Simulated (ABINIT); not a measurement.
# GaAs (P6_3mc) in ABINIT: further runs

One crystal, GaAs, is run at these levels: PBE; tasks: single point.

Program: ABINIT 10.8.3 (patched build). These are calculated values, not measurements. Logs are shortened: lines on timing, memory, paths and dates and some standing lists are left out, and cuts for length are marked. The log counts tension as positive stress, the text compression.

## 1. The crystal as given

The structure is hexagonal, space group P6_3mc (No. 186). Conventional cell: a = 3.994 Å, b = 3.994 Å, c = 6.586 Å, α = 90.00°, β = 90.00°, γ = 120.00°. As (site symmetry 3m) has 4 Ga at 2.45 to 2.46 Å as nearest neighbours. Around Ga (site symmetry 3m) lie 4 As at 2.45 to 2.46 Å.

Measurements of this composition are mostly on another form, of space group No. 216.

## 2. Single point, PBE

File run.abi:

```
pp_dirpath "./"
pseudos "As.GGA_PBE-JTH.xml, Ga.GGA_PBE-JTH.xml"

acell 7.5467921916 7.5467921915 12.445942596
rprim
     1.0000000000     0.0000000000     0.0000000000
    -0.5000000000     0.8660254038     0.0000000000
     0.0000000000     0.0000000000     1.0000000000
ntypat 2
znucl 33 31
natom 4
typat 1 1 2 2
xred
     0.6666666667     0.3333333333     0.8740159000
     0.3333333333     0.6666666667     0.3740159000
     0.6666666667     0.3333333333     0.4999841000
     0.3333333333     0.6666666667     0.9999841000

ecut 17.0
pawecutdg 34.0

kptopt 1
ngkpt 10 10 5
nshiftk 1
shiftk 0.0 0.0 0.0

ixc 11

nband 34
occopt 3
tsmear 0.05 eV

nstep 100
tolvrs 1.0e-9

iomode 3
prtwf 0
prtden 0
prteig 0
prtebands 0
enunit 1
```

Potentials or basis: JTH PAW PBE v2.0.

Launch:

```sh
$ abinit run.abi > log 2>&1
```

run.abo:

```text
.Version 10.8.3 of ABINIT
 Symmetries : space group P6_3 m c (#186); Bravais hP (primitive hexag.)
================================================================================
 Values of the parameters that define the memory need of the present run
     intxc =       0    ionmov =       0      iscf =      17    lmnmax =      18
     lnmax =       6     mgfft =      48  mpssoang =       3    mqgrid =    3267
     natom =       4  nloc_mem =       2    nspden =       1   nspinor =       1
    nsppol =       1      nsym =      12    n1xccc =       1    ntypat =       2
    occopt =       3   xclevel =       2
       mpw =        2067          nfft =       43200          nkpt =          42
 PAW method is used; the additional fine FFT grid is defined by:
   mgfftf=        72    nfftf =    115200
================================================================================
================================================================================

--------------------------------------------------------------------------------
------------- Echo of variables that govern the present computation ------------
--------------------------------------------------------------------------------
 -outvars: echo values of preprocessed input variables --------
            acell      7.5467921916E+00  7.5467921915E+00  1.2445942596E+01 Bohr
              amu      7.49215900E+01  6.97230000E+01
             ecut      1.70000000E+01 Hartree
           enunit           1
              ixc          11
         kptrlatt       10    0    0      0   10    0      0    0    5
          kptrlen      6.22297130E+01
            natom           4
            nband          34
            ngfft          30      30      48
          ngfftdg          40      40      72
             nkpt          42
            nstep         100
             nsym          12
           ntypat           2
           occopt           3
        pawecutdg      3.40000000E+01 Hartree
         pawxcdev           0
           prtden           0
        prtebands           0
           prteig           0
            prtwf           0
            rprim      1.0000000000E+00  0.0000000000E+00  0.0000000000E+00
                      -5.0000000000E-01  8.6602540380E-01  0.0000000000E+00
                       0.0000000000E+00  0.0000000000E+00  1.0000000000E+00
          spgroup         186
           tolvrs      1.00000000E-09
           tsmear      1.83746611E-03 Hartree
            typat      1  1  2  2
           useylm           1
           xangst      1.9967952203E+00  1.1528502579E+00  5.7563641473E+00
                       1.7639324583E-11  2.3057005159E+00  2.4633095545E+00
                       1.9967952203E+00  1.1528502579E+00  3.2929498736E+00
                       1.7639324583E-11  2.3057005159E+00  6.5860044664E+00
            xcart      3.7733960958E+00  2.1785712517E+00  1.0877951719E+01
                       3.3333492507E-11  4.3571425034E+00  4.6549804214E+00
                       3.7733960958E+00  2.1785712517E+00  6.2227734075E+00
                       3.3333492507E-11  4.3571425034E+00  1.2445744706E+01
             xred      6.6666666667E-01  3.3333333333E-01  8.7401590000E-01
                       3.3333333333E-01  6.6666666667E-01  3.7401590000E-01
                       6.6666666667E-01  3.3333333333E-01  4.9998410000E-01
                       3.3333333333E-01  6.6666666667E-01  9.9998410000E-01
            znucl       33.00000   31.00000

================================================================================

 chkinp: Checking input parameters for consistency.

================================================================================
== DATASET  1 ==================================================================

--- !DatasetInfo
iteration_state: {dtset: 1, }
dimensions: {natom: 4, nkpt: 42, mband: 34, nsppol: 1, nspinor: 1, nspden: 1, mpw: 2067, }
cutoff_energies: {ecut:  17.0, pawecutdg:  34.0, }
electrons: {nelect:   5.60000000E+01, charge:   0.00000000E+00, occopt:   3.00000000E+00, tsmear:   1.83746611E-03, }
meta: {optdriver: 0, ionmov: 0, optcell: 0, iscf: 17, paral_kgb: 0, }
...

 Exchange-correlation functional for the present dataset will be:
  GGA: Perdew-Burke-Ernzerhof functional - ixc=11
  J.P.Perdew, K.Burke, M.Ernzerhof, PRL 77, 3865 (1996)

 Real(R)+Recip(G) space primitive vectors, cartesian coordinates (Bohr,Bohr^-1):
 R(1)=  7.5467922  0.0000000  0.0000000  G(1)=  0.1325066  0.0765027  0.0000000
 R(2)= -3.7733961  6.5357138  0.0000000  G(2)=  0.0000000  0.1530055  0.0000000
 R(3)=  0.0000000  0.0000000 12.4459426  G(3)=  0.0000000  0.0000000  0.0803475
 Unit cell volume ucvol=  6.1387961E+02 bohr^3
 Angles (23,13,12)=  9.00000000E+01  9.00000000E+01  1.20000000E+02 degrees

 Coarse grid specifications (used for wave-functions):

 getcut: wavevector=  0.0000  0.0000  0.0000  ngfft=  30  30  48
         ecut(hartree)=     17.000   => boxcut(ratio)=   2.07790

 Fine grid specifications (used for densities):

 getcut: wavevector=  0.0000  0.0000  0.0000  ngfft=  40  40  72
         ecut(hartree)=     34.000   => boxcut(ratio)=   2.01926

--- Pseudopotential description ------------------------------------------------
- pspini: atom type   1  psp file is ./As.GGA_PBE-JTH.xml
 Pseudopotential format is: paw10
 basis_size (lnmax)=  6 (lmn_size= 18), orbitals=   0   0   1   1   2   2
 Spheres core radius: rc_sph= 2.10391912
 Shapefunction is BESSEL type: shapef(r,l)=aa(1,l)*jl(q(1,l)*r)+aa(2,l)*jl(q(2,l)*r)
 Radius for shape functions =  1.70360438
 Compensation charge density is not taken into account in XC energy/potential

- pspini: atom type   2  psp file is ./Ga.GGA_PBE-JTH.xml
 Pseudopotential format is: paw10
 basis_size (lnmax)=  6 (lmn_size= 18), orbitals=   0   0   1   1   2   2
 Spheres core radius: rc_sph= 2.10359248
 Shapefunction is BESSEL type: shapef(r,l)=aa(1,l)*jl(q(1,l)*r)+aa(2,l)*jl(q(2,l)*r)
 Radius for shape functions =  1.80829011
 Compensation charge density is not taken into account in XC energy/potential

   5.26994327E+03                                ecore*ucvol(ha*bohr**3)
--------------------------------------------------------------------------------

[... 7 lines left out ...]

     iter   Etot(hartree)      deltaE(h)  residm     nres2
 ETOT  1  -384.57888691082    -3.846E+02 1.872E+01 2.472E+00
 ETOT  2  -385.94709750407    -1.368E+00 1.629E-02 8.592E-01
 ETOT  3  -385.94240343255     4.694E-03 7.431E-03 1.537E-01
 ETOT  4  -385.94208141853     3.220E-04 1.439E-03 2.002E-02
 ETOT  5  -385.94218273628    -1.013E-04 5.577E-04 6.665E-03
 ETOT  6  -385.94227101754    -8.828E-05 7.763E-04 6.501E-04
 ETOT  7  -385.94228337636    -1.236E-05 1.069E-04 8.083E-05
 ETOT  8  -385.94228721515    -3.839E-06 9.797E-05 4.199E-06
 ETOT  9  -385.94228741938    -2.042E-07 2.350E-05 6.539E-07
 ETOT 10  -385.94228745520    -3.581E-08 2.128E-05 4.828E-08
 ETOT 11  -385.94228745615    -9.570E-10 8.596E-06 8.251E-09
 ETOT 12  -385.94228745633    -1.784E-10 1.209E-05 3.693E-10

 At SCF step   12       nres2   =  3.69E-10 < tolvrs=  1.00E-09 =>converged.

 Cartesian components of stress tensor (hartree/bohr^3)
  sigma(1 1)= -9.26865438E-05  sigma(3 2)=  0.00000000E+00
  sigma(2 2)= -9.26865439E-05  sigma(3 1)=  0.00000000E+00
  sigma(3 3)= -9.07527938E-05  sigma(2 1)= -1.06273340E-13

--- !ResultsGS
iteration_state: {dtset: 1, }
comment   : Summary of ground state results
lattice_vectors:
- [  7.5467922,   0.0000000,   0.0000000, ]
- [ -3.7733961,   6.5357138,   0.0000000, ]
- [  0.0000000,   0.0000000,  12.4459426, ]
lattice_lengths: [   7.54679,    7.54679,   12.44594, ]
lattice_angles: [ 90.000,  90.000, 120.000, ] # degrees, (23, 13, 12)
lattice_volume:   6.1387961E+02
convergence: {deltae: -1.784E-10, res2:  3.693E-10, residm:  1.209E-05, diffor: null, }
etotal    :  -3.85942287E+02
entropy   :   0.00000000E+00
fermie    :   1.72332138E-01
cartesian_stress_tensor: # hartree/bohr^3
- [ -9.26865438E-05,  -1.06273340E-13,   0.00000000E+00, ]
- [ -1.06273340E-13,  -9.26865439E-05,   0.00000000E+00, ]
- [  0.00000000E+00,   0.00000000E+00,  -9.07527938E-05, ]
pressure_GPa:   2.7080E+00
xred      :
- [  6.6667E-01,   3.3333E-01,   8.7402E-01, As]
- [  3.3333E-01,   6.6667E-01,   3.7402E-01, As]
- [  6.6667E-01,   3.3333E-01,   4.9998E-01, Ga]
- [  3.3333E-01,   6.6667E-01,   9.9998E-01, Ga]
cartesian_forces: # hartree/bohr
- [ -4.28152013E-28,   5.76785253E-28,  -3.04452280E-04, ]
- [  1.42717338E-28,  -1.07117261E-27,  -3.04452280E-04, ]
- [  1.42717338E-28,   2.47193680E-28,   3.04452280E-04, ]
- [  1.42717338E-28,   2.47193680E-28,   3.04452280E-04, ]
force_length_stats: {min:   3.04452280E-04, max:   3.04452280E-04, mean:   3.04452280E-04, }
...

 Integrated electronic density in atomic spheres:
 ------------------------------------------------
 Atom  Sphere_radius  Integrated_density
    1        2.10392         12.71757125
    2        2.10392         12.71757125
    3        2.10359         11.06098532
    4        2.10359         11.06098532

================================================================================

 ----iterations are completed or convergence reached----

 Mean square residual over all n,k,spin=   11.293E-09; max=  12.091E-06
 reduced coordinates (array xred) for    4 atoms
       0.666666666667      0.333333333333      0.874015900000
       0.333333333333      0.666666666667      0.374015900000
       0.666666666667      0.333333333333      0.499984100000
       0.333333333333      0.666666666667      0.999984100000
 rms dE/dt=  2.2145E-03; max dE/dt=  4.3838E-03; dE/dt below (all hartree)
    1       0.000000000000     -0.000000000000      0.004383827207
    2      -0.000000000000      0.000000000000      0.004383827207
    3      -0.000000000000     -0.000000000000     -0.003194563999
    4      -0.000000000000     -0.000000000000     -0.003194563999

 cartesian coordinates (angstrom) at end:
    1      1.99679522026188     1.15285025793510     5.75636414729978
    2      0.00000000001764     2.30570051587021     2.46330955452877
    3      1.99679522026188     1.15285025793510     3.29294987363496
    4      0.00000000001764     2.30570051587021     6.58600446640598

 cartesian forces (hartree/bohr) at end:
    1     -0.00000000000000     0.00000000000000    -0.00030445228026
    2      0.00000000000000    -0.00000000000000    -0.00030445228026
    3      0.00000000000000     0.00000000000000     0.00030445228026
    4      0.00000000000000     0.00000000000000     0.00030445228026
 frms,max,avg= 1.7577561E-04 3.0445228E-04   0.000E+00  0.000E+00 -4.778E-05 h/b

 cartesian forces (eV/Angstrom) at end:
    1     -0.00000000000000     0.00000000000000    -0.01565556570952
    2      0.00000000000000    -0.00000000000000    -0.01565556570952
    3      0.00000000000000     0.00000000000000     0.01565556570952
    4      0.00000000000000     0.00000000000000     0.01565556570952
 frms,max,avg= 9.0387451E-03 1.5655566E-02   0.000E+00  0.000E+00 -2.457E-03 e/A
 length scales=  7.546792191600  7.546792191500 12.445942596000 bohr
              =  3.993590440506  3.993590440453  6.586109185542 angstroms
 Fermi (or HOMO) energy (eV) =   4.68940   Average Vxc (eV)=  -9.01564
 Eigenvalues (   eV  ) for nkpt=  42  k points:
 kpt#   1, nband= 34, wtk=  0.00200, kpt=  0.0000  0.0000  0.0000 (reduced coord)
 -30.79439  -30.79422  -30.79160  -30.79160  -30.79109  -30.79109  -30.78455  -30.78455
 -30.78402  -30.78402  -10.52465  -10.44654  -10.44358  -10.44358  -10.43095  -10.43095
 -10.37744  -10.37744  -10.36558  -10.36558   -8.35089   -6.62423   -2.26697    3.18953
   3.18953    4.25035    4.43367    4.43367    4.89730    5.14112    7.92411    7.92411
   8.28836    9.82359
 prteigrs : prtvol=0 or 1, do not print more k-points.

--- !EnergyTerms
iteration_state     : {dtset: 1, }
comment             : Components of total free energy in Hartree
kinetic             :  1.77249836831559E+01
hartree             :  1.24058772317032E+02
xc                  : -7.51949505935829E+00
Ewald energy        : -1.97643245753340E+02
psp_core            :  8.58465273926303E+00
local_psp           : -3.27321667840706E+02
PAW spherical_terms : -3.82629287025645E+00
internal            : -3.85942292784210E+02
'-kT*entropy'       : -1.37727691135950E-06
total_energy        : -3.85942294161487E+02
total_energy_eV     : -1.05020248350882E+04
...

--- !EnergyTermsDC
iteration_state     : {dtset: 1, }
comment             : '"Double-counting" decomposition of free energy'
band_energy         : -3.08287664476706E+01
Ewald energy        : -1.97643245753340E+02
psp_core            :  8.58465273926303E+00
xc_dc               : -1.21951975183462E+02
PAW spherical_terms : -4.41029514338440E+01
internal            : -3.85942286079054E+02
'-kT*entropy'       : -1.37727691135950E-06
total_energy_dc     : -3.85942287456331E+02
total_energy_dc_eV  : -1.05020246526316E+04
...

--- !EnergyTermsWithPAWCore
iteration_state     : {dtset: 1, }
comment             : 'Components of total free energy, including PAW core contributions'
Total energy        : -8.41009124933988E+03
Total energy DC     : -8.41009124263472E+03
Total energy (eV)   : -2.28850241349732E+05
Total energy DC (eV): -2.28850241167276E+05
...

 Cartesian components of stress tensor (hartree/bohr^3)
  sigma(1 1)= -9.26865438E-05  sigma(3 2)=  0.00000000E+00
  sigma(2 2)= -9.26865439E-05  sigma(3 1)=  0.00000000E+00
  sigma(3 3)= -9.07527938E-05  sigma(2 1)= -1.06273340E-13

-Cartesian components of stress tensor (GPa)         [Pressure=  2.7080E+00 GPa]
- sigma(1 1)= -2.72693227E+00  sigma(3 2)=  0.00000000E+00
- sigma(2 2)= -2.72693227E+00  sigma(3 1)=  0.00000000E+00
- sigma(3 3)= -2.67003938E+00  sigma(2 1)= -3.12666962E-09

== END DATASET(S) ==============================================================
================================================================================

 -outvars: echo values of variables after computation  --------
            acell      7.5467921916E+00  7.5467921915E+00  1.2445942596E+01 Bohr
           etotal     -3.8594228746E+02
            fcart     -4.2815201290E-28  5.7678525311E-28 -3.0445228026E-04
                       1.4271733763E-28 -1.0711726129E-27 -3.0445228026E-04
                       1.4271733763E-28  2.4719367990E-28  3.0445228026E-04
                       1.4271733763E-28  2.4719367990E-28  3.0445228026E-04
            rprim      1.0000000000E+00  0.0000000000E+00  0.0000000000E+00
                      -5.0000000000E-01  8.6602540380E-01  0.0000000000E+00
                       0.0000000000E+00  0.0000000000E+00  1.0000000000E+00
           strten     -9.2686543809E-05 -9.2686543941E-05 -9.0752793820E-05
                       0.0000000000E+00  0.0000000000E+00 -1.0627334047E-13
           xangst      1.9967952203E+00  1.1528502579E+00  5.7563641473E+00
                       1.7639324583E-11  2.3057005159E+00  2.4633095545E+00
                       1.9967952203E+00  1.1528502579E+00  3.2929498736E+00
                       1.7639324583E-11  2.3057005159E+00  6.5860044664E+00
             xred      6.6666666667E-01  3.3333333333E-01  8.7401590000E-01
                       3.3333333333E-01  6.6666666667E-01  3.7401590000E-01
                       6.6666666667E-01  3.3333333333E-01  4.9998410000E-01
                       3.3333333333E-01  6.6666666667E-01  9.9998410000E-01
 Calculation completed.
```

Wall time 1.7 min (1 thread of Arm Neoverse V2, shared host); peak memory 0.18 GiB.

Results:

```yaml
Free_energy: -10502.0247 eV
Pressure: 2.7 GPa
Largest_force: 0.016 eV/Å
Band_gap_on_the_k_mesh: 0.46 eV, direct
Valence_electrons_inside_the_program's_atomic_spheres: As 12.72; Ga 11.06
```

Forces on the atoms (eV/Å):
```
As   0.000  0.000 -0.016
As   0.000  0.000 -0.016
Ga   0.000  0.000  0.016
Ga   0.000  0.000  0.016
```

Caveat: an odd mesh through Γ misses points on the zone boundary, where band edges often lie. A hybrid or GW would open this gap; PBE tends to underestimate it.

## 3. Single point, PBE

Changes to run.abi since step 2:

```diff
@@ -1,5 +1,7 @@
+# Pseudopotentials
 pp_dirpath "./"
-pseudos "As.GGA_PBE-JTH.xml, Ga.GGA_PBE-JTH.xml"
+pseudos "As.upf, Ga.upf"
 
-acell 7.5467921916 7.5467921915 12.445942596
+# Structure
+acell 3.9935904432 3.9935904432 6.58610919 Angstrom
 rprim
@@ -18,7 +20,8 @@
 
-ecut 17.0
-pawecutdg 34.0
+# Plane-wave basis
+ecut 38.0
 
+# k points
 kptopt 1
-ngkpt 10 10 5
+ngkpt 6 6 3
 nshiftk 1
@@ -26,4 +29,6 @@
 
+# Exchange and correlation
 ixc 11
 
+# Bands and occupations
 nband 34
@@ -32,5 +37,7 @@
 
+# SCF cycle
 nstep 100
-tolvrs 1.0e-9
+tolvrs 1.0e-10
 
+# Output
 iomode 3
@@ -40,2 +47,2 @@
 prtebands 0
-enunit 1
+enunit 2
```

Potentials or basis: PseudoDojo NC SR PBE v0.4.1 standard.

Launch:

```sh
$ abinit run.abi > log 2>&1
```

It took 2.7 min on 1 thread of Arm Neoverse V1, shared host; peak memory 0.14 GiB.

Results (log left out):

| Property | Result |
| --- | --- |
| Free energy | -9935.5799 eV |
| Largest force | 0.018 eV/Å |
| Band gap on the k mesh | 0.47 eV, direct |
| Valence electrons inside the program's atomic spheres | As 12.38; Ga 10.80 |

Forces on the atoms (eV/Å):
```
As   0.000  0.000 -0.018
As   0.000  0.000 -0.018
Ga   0.000  0.000  0.018
Ga   0.000  0.000  0.018
```

Levels at points of the mesh, in eV from the valence-band top:
```csv
k point,band 25,band 26,band 27,band 28,band 29,band 30,band 31,band 32
"(0.00, 0.00, 0.00)",-1.25,-0.18,0.00,0.00,0.47,0.71,3.49,3.49
"(0.50, 0.00, 0.00)",-4.11,-2.72,-2.41,-1.22,1.33,2.29,3.79,4.56
```

Caveat: the cutoff is too short for stress, so the log's stress isn't used. PBE gaps usually lie below the measured ones, often by a third to a half.
